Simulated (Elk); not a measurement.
# AlN in Elk: the effect of functional

AlN:

```
Al N
1.0
     0.00000    2.18399    2.18399
     2.18399    0.00000    2.18399
     2.18399    2.18399    0.00000
Al N
1 1
Direct
  0.00000 0.00000 0.00000
  0.25000 0.25000 0.25000
```

Measurements of this composition are mostly on another form, of space group No. 186.

Alike in all runs:

| Item | Value |
| --- | --- |
| Program | Elk 11.2.3 (patched build) |
| Task | band structure |
| Potentials or basis | APW+lo |
| rgkmax | 8 |
| k mesh | 10 × 10 × 10 |
| Occupations | fermi-dirac, width 0.05 eV |
| Spin | no spin polarisation |

Task: One run gave: gap on the mesh 3.32 eV. Which functional did it use?
A. PBEsol
B. PBE
C. TB-mBJ
D. LDA

Result: B.

```csv
functional,gap on the mesh (eV)
PBE,3.32
LDA,3.24
PBEsol,3.19
TB-mBJ,4.84
```

Caveats: some core charge leaks from the spheres; this is a model potential without an energy functional, so only levels have meaning (some runs).

Wall times with 2 atoms in the input: LDA band structure, 40 s; PBE band structure, 45 s; PBEsol band structure, 45 s; TB-mBJ band structure, 2 min. They ran on 2 threads of Arm Neoverse V1. This isn't a like-for-like benchmark. The hosts were shared with other jobs, which can slow a run.
